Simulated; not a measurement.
# CaZn2N2: normal modes

The task, for CaZn2N2: relax the cell and compute the harmonic modes.

Computed with an electronic-structure code (DFT PBEsol, scalar-relativistic, plane waves, PAW, unless a step's input says otherwise).

## Step 1: The system as given

It takes space group P-3m1 (No. 164, trigonal). Conventional cell: a = 3.446 Å, b = 3.446 Å, c = 5.990 Å, α = 90.00°, β = 90.00°, γ = 120.00°. Ca (site symmetry -3m) is surrounded by 6 N at 2.53 Å. Zn (site symmetry 3m) has 4 N at 2.08 to 2.25 Å as nearest neighbours. Around N (site symmetry 3m) lie 4 Zn at 2.08 to 2.25 Å and 3 Ca at 2.53 Å.

Coordinates:

```
CELL_PARAMETERS angstrom
3.44625 0.00000 0.00000
-1.72312 2.98454 0.00000
0.00000 0.00000 5.99028
ATOMIC_POSITIONS crystal
Ca 0.00000 0.00000 0.50000
Zn 0.66667 0.33333 0.13796
Zn 0.33333 0.66667 0.86204
N 0.66667 0.33333 0.76156
N 0.33333 0.66667 0.23844
```

The structure comes from the Materials Project (structure only).

## Step 2: A first look at the start

input.yaml

```yaml
crystal:
  lattice:
    - [3.4462473584, 0.0, 0.0]
    - [-1.7231236792, 2.9845377601, 0.0]
    - [0.0, 0.0, 5.99027902]
  atoms:
    - { symbol: Ca, position: [0.0, 0.0, 0.5] }
    - { symbol: Zn, position: [0.66666667, 0.33333333, 0.13795958] }
    - { symbol: Zn, position: [0.33333333, 0.66666667, 0.86204042] }
    - { symbol: "N", position: [0.66666667, 0.33333333, 0.76156028] }
    - { symbol: "N", position: [0.33333333, 0.66666667, 0.23843972] }
basis:
  ecutwfc: 420
kpoints:
  mp_grid: { grid: [6, 6, 4] }
hamiltonian:
  xc: pbesol
scf:
  occupations: { method: gaussian, width: 0.1 }
output:
  forces: true
  stress: true
  eigenvalues: true
```

Run with:

```
$ dft run input.yaml --threads 2 --pin off --max-ram 5120MiB --backend cpu --events-out ev --progress --plain --runs-dir out
```

Log, cut to the lines that bear on the results:

```text
Warning: RAYON_NUM_THREADS=2 ignored (pool sized by the plan → 2); use --threads N
[...]
Pseudopotentials: kind: paw
Pseudopotential: Ca, paw, valence charge 10, recommended cutoff 420 eV (normal), Ca.paw
Pseudopotential: Zn, paw, valence charge 12, recommended cutoff 420 eV (normal), Zn.paw
Pseudopotential: N, paw, valence charge 5, recommended cutoff 420 eV (normal), N.paw
Functional definition: PBEsol
[...]
Crystal: 5 atoms, lattice volume = 61.613 Å³
Basis set: ecut = 420 eV, 1161 PW (Γ), exchange–correlation on 48×48×90 points (8 copies of the dense FFT grid, shifted against one another)
Bands: 27, of which v1, the nominal top of the filled ones, is band 22 counted from 1 (21 counted from 0)
[...]
SCF converged after 8 iterations
Free energy (F): -9114.896987 eV
[...]
E sigma→0 (E₀):  -9114.896987 eV
Entropy (-TS):   -0.000000 eV (-0.000 meV/atom)
Fermi energy:    10.650222 eV
[...]
--- Forces (eV/Å), atoms counted from 1 ---
  atom   1  Ca     0.00000000     0.00000000     0.00000000
  atom   2  Zn     0.00000000     0.00000000     0.04188377
  atom   3  Zn     0.00000000    -0.00000000    -0.04188377
  atom   4  N      0.00000000     0.00000000    -0.04147538
  atom   5  N     -0.00000000    -0.00000000     0.04147538
[...]
--- Stress (GPa, compression-positive) ---
       -2.642553       0.000000       0.000000
        0.000000      -2.642553      -0.000000
        0.000000      -0.000000      -2.676088
  P = ⅓ Tr σ = -2.6537 GPa (-26.537 kbar)
--- Band table (eV; the first three rows and the last of 24) ---
[... band rows left out ...]
[...]
```

Wall time 1.6 s (2 threads of Arm Neoverse V1, shared host); peak memory 0.35 GiB.

Read-out: pressure -2.7 GPa, largest force 0.04 eV/Å, gap on this mesh 0.68 eV. The gap decides the next run's mesh: 9×9×6 points and a smearing of 0.02 eV.

## Step 3: The relaxation

Changes to input.yaml since step 2:

```diff
@@ -14,3 +14,3 @@
 kpoints:
-  mp_grid: { grid: [6, 6, 4] }
+  mp_grid: { grid: [9, 9, 6] }
 hamiltonian:
@@ -18,3 +18,3 @@
 scf:
-  occupations: { method: gaussian, width: 0.1 }
+  occupations: { method: gaussian, width: 0.02 }
 output:
@@ -23 +23,6 @@
   eigenvalues: true
+relax:
+  adjacent_minimum: "off"
+  f_tol: 0.005
+  max_steps: 80
+  cell: { stress_tol: 0.05 }
```

Run with:

```
$ dft run input.yaml --threads 2 --pin off --max-ram 5120MiB --backend cpu --events-out ev --progress --plain --runs-dir out
```

Log:

```text
Warning: RAYON_NUM_THREADS=2 ignored (pool sized by the plan → 2); use --threads N
Engine: dft, aarch64-unknown-linux-gnu
[... 5 set-up lines as earlier in the session ...]
  exchange = pbesol_x
  correlation = pbesol_c
Crystal: 5 atoms, lattice volume = 61.613 Å³
Basis set: ecut = 420 eV, 1161 PW (Γ), exchange–correlation on 48×48×90 points (8 copies of the dense FFT grid, shifted against one another)
Bands: 27, of which v1, the nominal top of the filled ones, is band 22 counted from 1 (21 counted from 0)
Symmetry: 12 space group operations
Space group: P-3m1 (ITA 164), of the structure as read, at distance tolerance 3.9e-5 Å
k-points: 62 of 486
Non-local potential: Ca, projectors of the file, l = 0: 3, l = 1: 2, l = 2: 2
Non-local potential: Zn, projectors of the file, l = 0: 2, l = 1: 2, l = 2: 3, l = 3: 1
Non-local potential: N, projectors of the file, l = 0: 2, l = 1: 2, l = 2: 1
PAW form: soft (Blöchl's): semilocal exchange-correlation on the pseudo side does not see the compensation charge
PAW frozen core: Ca, regenerated for the run's functional, and the local potential with it (the file was generated under x = pbe(κ = 0.804, μ = 0.2195149727645171), c = pbe(β = 0.06672455060314922))
PAW frozen core: Zn, regenerated for the run's functional, and the local potential with it (the file was generated under x = pbe(κ = 0.804, μ = 0.2195149727645171), c = pbe(β = 0.06672455060314922))
PAW frozen core: N, regenerated for the run's functional, and the local potential with it (the file was generated under x = pbe(κ = 0.804, μ = 0.2195149727645171), c = pbe(β = 0.06672455060314922))
PAW one-centre angular grid: Ca, 110 points (default); XC on 64 Gauss nodes
PAW one-centre angular grid: Zn, 590 points (default); XC on 64 Gauss nodes
PAW one-centre angular grid: N, 110 points (default); XC on 64 Gauss nodes
Initial density: superposition of atomic densities (neutral atoms: chi_scale 0, normalization atom), corrected by the library's trained network
Initial wavefunctions: pseudopotential atomic-orbital guess
Functional: x = pbesol(κ = 0.804, μ = 0.12345679012345678), c = pbesol(β = 0.046)
SCF iter   1: F=—  HF=-9114.930745 eV  |F-HF|=—  |Δ(HF+E_count)|=         —  Δρ=1.26e-2  dr2=1.02e-1  ethr=1.77e-3  ⟨swp⟩=7.9  Hψ=8361  notcnv=0
preconditioner: auto → Resta (q_TF=auto, 2.579 Å⁻¹)  ε∞=7.0  [insulator: Δε(μ)=0.574 eV  Ē_g=12.516 eV  σ=0.020 eV  W_gap=1.00  n_scr=22 (ndim 8)  ℏωp=30.7 eV  f_vac=0.000  D(μ)=0.00/eV (n_scr^D=0)  ε∞_Penn≈7.0]
SCF iter   2: F=—  HF=-9114.903006 eV  |F-HF|=—  |Δ(HF+E_count)|=   2.77e-2  Δρ=2.16e-3  dr2=2.69e-3  ethr=2.32e-4  ⟨swp⟩=2.4  Hψ=3368  notcnv=0  defer=62
SCF iter   3: F=—  HF=-9114.902489 eV  |F-HF|=—  |Δ(HF+E_count)|=   5.17e-4  Δρ=1.25e-3  dr2=7.27e-4  ethr=6.11e-6  ⟨swp⟩=2.5  Hψ=2737  notcnv=0  defer=62
SCF iter   4: F=—  HF=-9114.902467 eV  |F-HF|=—  |Δ(HF+E_count)|=   2.21e-5  Δρ=7.33e-4  dr2=2.04e-4  ethr=1.65e-6  ⟨swp⟩=2.0  Hψ=2839  notcnv=0  defer=62
SCF iter   5: F=—  HF=-9114.902366 eV  |F-HF|=—  |Δ(HF+E_count)|=   1.01e-4  Δρ=1.76e-4  dr2=1.93e-5  ethr=4.63e-7  ⟨swp⟩=2.0  Hψ=2604  notcnv=0  defer=62
SCF iter   6: F=—  HF=-9114.902358 eV  |F-HF|=—  |Δ(HF+E_count)|=   7.61e-6  Δρ=4.82e-5  dr2=1.23e-6  ethr=4.38e-8  ⟨swp⟩=2.0  Hψ=2564  notcnv=0  defer=62
SCF iter   7: F=-9114.902359 eV  HF=-9114.902359 eV  |F-HF|=2.09e-9  |Δ(HF+E_count)|=   1.94e-7  Δρ=1.18e-5  dr2=9.45e-8  ethr=2.27e-10  ⟨swp⟩=7.1  Hψ=8208  notcnv=0
SCF 1 converged in 7 iterations: F = -9114.902359 eV  dr2 = 9.45e-8
relax step   1: F+E_penalty+E_count = -9114.90235859 eV  Δ(F+E_penalty+E_count) = +0.000e0 eV  max|allowed force component| = 4.270e-2 eV/Å  Δτ_max = 0.0000 Å  P = -2.628 GPa  Ω = 61.613 Å³  (7 SCF iters, dr2 threshold 1.00e-7 eV, accepted)
Crystal: 5 atoms, lattice volume = 60.315 Å³
Basis set: ecut = 420 eV, 1159 PW (Γ), exchange–correlation on 48×48×90 points (8 copies of the dense FFT grid, shifted against one another)
Initial density: handed on by an earlier stage of this run
Initial wavefunctions: those handed on with the density
iter 1 solved again at ethr=4.04e-5 eV; its pass at ethr=3.10e-3 eV (dr2=1.78e-2 eV) is discarded
SCF iter   1: F=—  HF=-9114.918620 eV  |F-HF|=—  |Δ(HF+E_count)|=         —  Δρ=2.63e-3  dr2=1.81e-2  ethr=4.04e-5  ⟨swp⟩=1.9  Hψ=9421  notcnv=0
preconditioner: auto → Resta (q_TF=auto, 2.589 Å⁻¹)  ε∞=7.0  [insulator: Δε(μ)=0.790 eV  Ē_g=12.602 eV  σ=0.020 eV  W_gap=1.00  n_scr=22 (ndim 8)  ℏωp=31.0 eV  f_vac=0.000  D(μ)=0.00/eV (n_scr^D=0)  ε∞_Penn≈7.0]
SCF iter   2: F=—  HF=-9114.915289 eV  |F-HF|=—  |Δ(HF+E_count)|=   3.33e-3  Δρ=1.26e-3  dr2=4.18e-3  ethr=4.04e-5  ⟨swp⟩=2.5  Hψ=2453  notcnv=0
SCF iter   3: F=—  HF=-9114.914485 eV  |F-HF|=—  |Δ(HF+E_count)|=   8.05e-4  Δρ=1.21e-3  dr2=8.91e-4  ethr=9.50e-6  ⟨swp⟩=2.0  Hψ=2979  notcnv=0
SCF iter   4: F=—  HF=-9114.914078 eV  |F-HF|=—  |Δ(HF+E_count)|=   4.06e-4  Δρ=2.72e-4  dr2=4.25e-5  ethr=2.03e-6  ⟨swp⟩=2.0  Hψ=2903  notcnv=0
SCF iter   5: F=—  HF=-9114.914065 eV  |F-HF|=—  |Δ(HF+E_count)|=   1.33e-5  Δρ=8.62e-5  dr2=3.93e-6  ethr=9.67e-8  ⟨swp⟩=2.5  Hψ=3106  notcnv=0
SCF iter   6: F=—  HF=-9114.914065 eV  |F-HF|=—  |Δ(HF+E_count)|=   5.84e-7  Δρ=4.23e-5  dr2=9.02e-7  ethr=1.14e-9  ⟨swp⟩=6.6  Hψ=8067  notcnv=0
SCF iter   7: F=-9114.914065 eV  HF=-9114.914065 eV  |F-HF|=3.92e-9  |Δ(HF+E_count)|=   8.18e-8  Δρ=1.55e-5  dr2=1.30e-7  ethr=1.14e-9  ⟨swp⟩=5.1  Hψ=6864  notcnv=0
SCF 2 converged in 7 iterations: F = -9114.914065 eV  dr2 = 1.30e-7
relax step   2: F+E_penalty+E_count = -9114.91406456 eV  Δ(F+E_penalty+E_count) = -1.171e-2 eV  max|allowed force component| = 1.009e-1 eV/Å  Δτ_max = 0.0197 Å  P = -0.132 GPa  Ω = 60.315 Å³  energy of the carried Pulay correction = +3.342e-3 eV  (7 SCF iters, dr2 threshold 5.00e-7 eV, accepted)
Crystal: 5 atoms, lattice volume = 60.313 Å³
iter 1 solved again at ethr=3.64e-6 eV; its pass at ethr=3.10e-3 eV (dr2=1.60e-3 eV) is discarded
SCF iter   1: F=—  HF=-9114.917213 eV  |F-HF|=—  |Δ(HF+E_count)|=         —  Δρ=1.40e-3  dr2=1.60e-3  ethr=3.64e-6  ⟨swp⟩=1.9  Hψ=9576  notcnv=0
preconditioner: auto → Resta (q_TF=auto, 2.589 Å⁻¹)  ε∞=7.0  [insulator: Δε(μ)=0.786 eV  Ē_g=12.662 eV  σ=0.020 eV  W_gap=1.00  n_scr=22 (ndim 8)  ℏωp=31.0 eV  f_vac=0.000  D(μ)=0.00/eV (n_scr^D=0)  ε∞_Penn≈7.0]
SCF iter   2: F=—  HF=-9114.916887 eV  |F-HF|=—  |Δ(HF+E_count)|=   3.26e-4  Δρ=5.16e-4  dr2=2.44e-4  ethr=3.64e-6  ⟨swp⟩=2.0  Hψ=2295  notcnv=0
SCF iter   3: F=—  HF=-9114.916829 eV  |F-HF|=—  |Δ(HF+E_count)|=   5.83e-5  Δρ=2.23e-4  dr2=4.98e-5  ethr=5.55e-7  ⟨swp⟩=1.8  Hψ=1854  notcnv=0
SCF iter   4: F=—  HF=-9114.916818 eV  |F-HF|=—  |Δ(HF+E_count)|=   1.07e-5  Δρ=5.00e-5  dr2=1.62e-6  ethr=1.13e-7  ⟨swp⟩=2.0  Hψ=1995  notcnv=0
SCF iter   5: F=—  HF=-9114.916818 eV  |F-HF|=—  |Δ(HF+E_count)|=   1.29e-8  Δρ=3.90e-5  dr2=5.66e-7  ethr=1.14e-9  ⟨swp⟩=6.5  Hψ=7427  notcnv=0
SCF iter   6: F=-9114.916818 eV  HF=-9114.916818 eV  |F-HF|=1.31e-8  |Δ(HF+E_count)|=   3.16e-7  Δρ=8.32e-6  dr2=3.34e-8  ethr=1.14e-9  ⟨swp⟩=5.1  Hψ=6689  notcnv=0
SCF 3 converged in 6 iterations: F = -9114.916818 eV  dr2 = 3.34e-8
relax step   3: F+E_penalty+E_count = -9114.91681812 eV  Δ(F+E_penalty+E_count) = -2.754e-3 eV  max|allowed force component| = 2.736e-2 eV/Å  Δτ_max = 0.0103 Å  P = +0.108 GPa  Ω = 60.313 Å³  energy of the carried Pulay correction = +3.346e-3 eV  (6 SCF iters, dr2 threshold 5.00e-7 eV, accepted)
[... 9 lines left out ...]
relax step   4: F+E_penalty+E_count = -9114.91679309 eV  Δ(F+E_penalty+E_count) = +2.502e-5 eV  max|allowed force component| = 1.334e-2 eV/Å  Δτ_max = 0.0013 Å  P = +0.002 GPa  Ω = 60.351 Å³  energy of the carried Pulay correction = +3.248e-3 eV  (5 SCF iters, dr2 threshold 5.16e-8 eV, accepted)
[... 8 lines left out ...]
relax step   5: F+E_penalty+E_count = -9114.91680041 eV  Δ(F+E_penalty+E_count) = -7.319e-6 eV  max|allowed force component| = 3.165e-3 eV/Å  Δτ_max = 0.0015 Å  P = -0.011 GPa  Ω = 60.357 Å³  energy of the carried Pulay correction = +3.234e-3 eV  (4 SCF iters, dr2 threshold 1.11e-8 eV, accepted)
[... 13 lines left out ...]
relax step   6: F+E_penalty+E_count = -9114.91384918 eV  Δ(F+E_penalty+E_count) = +2.951e-3 eV  max|allowed force component| = 2.736e-3 eV/Å  Δτ_max = 0.0000 Å  P = -0.073 GPa  Ω = 60.357 Å³  stress off target by 1.09e-1 GPa  SCF on the basis re-selected at this cell (its energy is not comparable with the rows above)  (7 SCF iters)
[... 10 lines left out ...]
relax step   7: F+E_penalty+E_count = -9114.91394876 eV  Δ(F+E_penalty+E_count) = -9.958e-5 eV  max|allowed force component| = 3.946e-3 eV/Å  Δτ_max = 0.0005 Å  P = +0.013 GPa  Ω = 60.320 Å³  energy of the carried Pulay correction = +9.117e-5 eV  (5 SCF iters, dr2 threshold 2.98e-8 eV, accepted)
iter 1 solved again at ethr=3.46e-6 eV; its pass at ethr=3.10e-3 eV (dr2=1.52e-3 eV) is discarded
SCF iter   1: F=—  HF=-9114.913909 eV  |F-HF|=—  |Δ(HF+E_count)|=         —  Δρ=5.93e-6  dr2=1.42e-8  ethr=3.46e-6  ⟨swp⟩=2.0  Hψ=11372  notcnv=0
eigensolver tolerance schedule: the retry pair's looser diagonalisation over-reported the residual by 107378.54 of it (diagonalisation noise at an unbounded share of the residual, at the tolerance the schedule requests for it); recorded, not acted on — ethr = c·dr2/N_el stays at c = 1.0e-1
preconditioner: auto → Resta (q_TF=auto, 2.589 Å⁻¹)  ε∞=7.0  [insulator: Δε(μ)=0.778 eV  Ē_g=12.651 eV  σ=0.020 eV  W_gap=1.00  n_scr=22 (ndim 8)  ℏωp=31.0 eV  f_vac=0.000  D(μ)=0.00/eV (n_scr^D=0)  ε∞_Penn≈7.0]
SCF iter   2: F=—  HF=-9114.913865 eV  |F-HF|=—  |Δ(HF+E_count)|=   4.42e-5  Δρ=3.86e-6  dr2=1.11e-8  ethr=3.22e-11  ⟨swp⟩=3.1  Hψ=4378  notcnv=0
SCF iter   3: F=—  HF=-9114.913865 eV  |F-HF|=—  |Δ(HF+E_count)|=  6.78e-10  Δρ=2.09e-6  dr2=3.99e-9  ethr=2.53e-11  ⟨swp⟩=2.5  Hψ=2663  notcnv=0
SCF iter   4: F=—  HF=-9114.913865 eV  |F-HF|=—  |Δ(HF+E_count)|=   1.29e-9  Δρ=2.28e-6  dr2=2.18e-9  ethr=9.06e-12  ⟨swp⟩=2.0  Hψ=2666  notcnv=0
SCF iter   5: F=-9114.913865 eV  HF=-9114.913865 eV  |F-HF|=7.28e-12  |Δ(HF+E_count)|=   1.21e-9  Δρ=3.23e-7  dr2=4.76e-11  ethr=1.00e-12  ⟨swp⟩=3.0  Hψ=7242  notcnv=0
SCF 8 converged in 5 iterations: F = -9114.913865 eV  dr2 = 4.76e-11
relax step   8: F+E_penalty+E_count = -9114.91386461 eV  Δ(F+E_penalty+E_count) = +8.415e-5 eV  max|allowed force component| = 3.953e-3 eV/Å  Δτ_max = 0.0000 Å  P = +0.012 GPa  Ω = 60.320 Å³  stress off target by 2.61e-2 GPa  SCF on the basis re-selected at this cell (its energy is not comparable with the rows above)  (5 SCF iters)
basis re-selected at this cell: Δ(F+E_penalty+E_count) = +8.415e-5 eV, ΔP = -0.001 GPa vs the last step (what re-selecting the basis moved, of the pressure what is left beyond the Pulay correction that the steps carried, after the strain that the cell walked since its last selection, with what the two solves' SCF thresholds leave and, on support functions, any second-order correction that the steps lacked; it is no measure of the basis error at this ecutwfc). This SCF's stress stands 2.61e-2 GPa from its target on what of the cell is left free (relax.cell.stress_tol is 5.00e-2 GPa) and its largest allowed force component is 3.95e-3 eV/Å (relax.f_tol is 5.00e-3 eV/Å): within both
SCF converged after 5 iterations
Free energy (F): -9114.913865 eV
Harris-Foulkes:  -9114.913865 eV  (|F-HF|=7.28e-12)
Internal energy: -9114.913865 eV  (E = F + TS)
E sigma→0 (E₀):  -9114.913865 eV
Fermi energy:    10.991552 eV
--- Per-component energies (eV) ---
  E_band       = 52.908378
  E_kinetic    = 801.347103
  E_local      = -4156.220903  (includes V_loc(G=0)·N_el)
  E_nonlocal   = 1386.772241
  E_hartree    = 1672.143024
  E_xc         = -528.798533
  E_vxc        = -430.882101  (∫ρ·V_xc dr)
  E_paw        = -4661.635274  (= ΣΔE_a)
  E_vpaw       = -892.393506  (= ΣTr[D̂ρ^β])
  E_aug_tail   = -0.000602  (compensation charges beyond the density's cutoff)
  E_ewald      = -3630.290622
  E_core_change = 1.769702  (= ΣΔE_core)
  E_smearing   = -0.000000  (= −TS)
  E_closure    = 0.000000  (closes the sum)
  Σ components = -9114.913865   (vs F -9114.913865, Δ=0.00e0)
--- Forces (eV/Å), atoms counted from 1 ---
  atom   1  Ca     0.00000000     0.00000000     0.00000000
  atom   2  Zn     0.00000000     0.00000000    -0.00134462
  atom   3  Zn    -0.00000000    -0.00000000     0.00134462
  atom   4  N      0.00000000     0.00000000    -0.00395332
  atom   5  N     -0.00000000     0.00000000     0.00395332
  max |Σ_I F_I| component: 2.78e-17 eV/Å
--- Stress (GPa, compression-positive) ---
        0.005508       0.000000      -0.000000
        0.000000       0.005508      -0.000000
       -0.000000      -0.000000       0.026070
  P = ⅓ Tr σ = 0.0124 GPa (0.124 kbar)
--- Band table (eV; the first three rows and the last of 62) ---
  k-point 0: bands = ["-28.5145", "-9.9096", "-9.4758", "-9.4758", "-4.0759", "-2.7450", "3.6027", "3.6027", "3.7555", "3.7555", "4.0501", "4.2335", "4.2335", "4.3295", "4.7891", "4.7891", "5.1733", "9.5974", "9.5974", "10.4106", "10.6022", "10.6022", "11.3806", "13.8933", "14.5128", "15.5905", "15.5905"]
  k-point 1: bands = ["-28.5145", "-9.9134", "-9.4758", "-9.4758", "-3.9961", "-2.8376", "3.5931", "3.5931", "3.7637", "3.7637", "3.8616", "4.2410", "4.2410", "4.4631", "4.7826", "4.7826", "5.3463", "9.6529", "9.6529", "9.8780", "10.5208", "10.5208", "11.9471", "13.7831", "14.6306", "15.5677", "15.5677"]
  k-point 2: bands = ["-28.5145", "-9.9211", "-9.4758", "-9.4758", "-3.7803", "-3.0786", "3.5756", "3.5756", "3.6703", "3.7785", "3.7785", "4.2556", "4.2556", "4.5433", "4.7694", "4.7694", "5.7282", "9.2053", "9.8091", "9.8091", "10.3134", "10.3134", "12.7158", "13.5860", "14.8209", "15.5190", "15.5190"]
  k-point 61: bands = ["-28.4443", "-9.8618", "-9.8618", "-9.6839", "-2.6647", "-2.6647", "3.7981", "3.7981", "3.8781", "4.0608", "4.1893", "4.2947", "4.2947", "4.6053", "4.9074", "4.9074", "5.9860", "5.9860", "6.5154", "8.1376", "8.8147", "8.8147", "14.5840", "14.5840", "16.3876", "16.5682", "16.6874"]
--- Relaxed structure (6 steps of the walk, 6 accepted, 2 SCFs on fresh bases) ---
  F+E_penalty+E_count = -9114.91386461 eV   max|allowed force component| = 3.953e-3 eV/Å   (the final SCF, on the basis selected at the relaxed cell)
  cell:  # Å, volume = 60.3199 Å³
    - [3.423268281834248, -1.7826519948452827e-33, -3.689499713227414e-18]
    - [-1.711634140917124, 2.964637296037966, 2.471496171585549e-19]
    - [-6.413101100409978e-18, -3.206550550204949e-18, 5.943575210800506]
  atoms:
    - { symbol: Ca, position: [-3.851859888774472e-34, -9.62964972193618e-35, 0.5] }
    - { symbol: Zn, position: [0.6666666666666665, 0.33333333333333326, 0.1390291294068772] }
    - { symbol: Zn, position: [0.33333333333333326, 0.6666666666666665, 0.8609708705931227] }
    - { symbol: N, position: [0.6666666666666665, 0.33333333333333326, 0.7599359664714422] }
    - { symbol: N, position: [0.33333333333333326, 0.6666666666666665, 0.24006403352855743] }
```

Run time: 26 s. Hardware: 2 threads of Arm Neoverse V1, shared host; peak memory 0.41 GiB.

Step by step:

| step | E - E(step 1) (eV/cell) | largest force component (eV/Å) | pressure (GPa) | volume (Å³) |
| --- | --- | --- | --- | --- |
| 1 | 0.0000 | 0.0427 | -2.63 | 61.61 |
| 2 | -0.0117 | 0.1009 | -0.13 | 60.31 |
| 3 | -0.0145 | 0.0274 | 0.11 | 60.31 |
| 4 | -0.0144 | 0.0133 | 0.00 | 60.35 |
| 5 | -0.0144 | 0.0032 | -0.01 | 60.36 |
| 6 | -0.0115 | 0.0027 | -0.07 | 60.36 |
| 7 | -0.0116 | 0.0039 | 0.01 | 60.32 |
| 8 | -0.0115 | 0.0040 | 0.01 | 60.32 |

Step 1 is the start. Steps 6, 8 each repeat the geometry before them on a plane-wave basis chosen anew, so the energy can jump there without any move.

|  | before | after | change |
| --- | --- | --- | --- |
| a (Å) | 3.446 | 3.423 | -0.7 % |
| b (Å) | 3.446 | 3.423 | -0.7 % |
| c (Å) | 5.990 | 5.944 | -0.8 % |
| volume (Å³/atom) | 12.32 | 12.06 | -2.1 % |
| shortest distance (Å) | 2.079 | 2.066 | -0.6 % |
| space group (0.01 Å) | P-3m1 | P-3m1 | same |

The run keeps the 12 symmetry operations of the start, so it could not have lowered the symmetry.

[end of part 1 of 3]
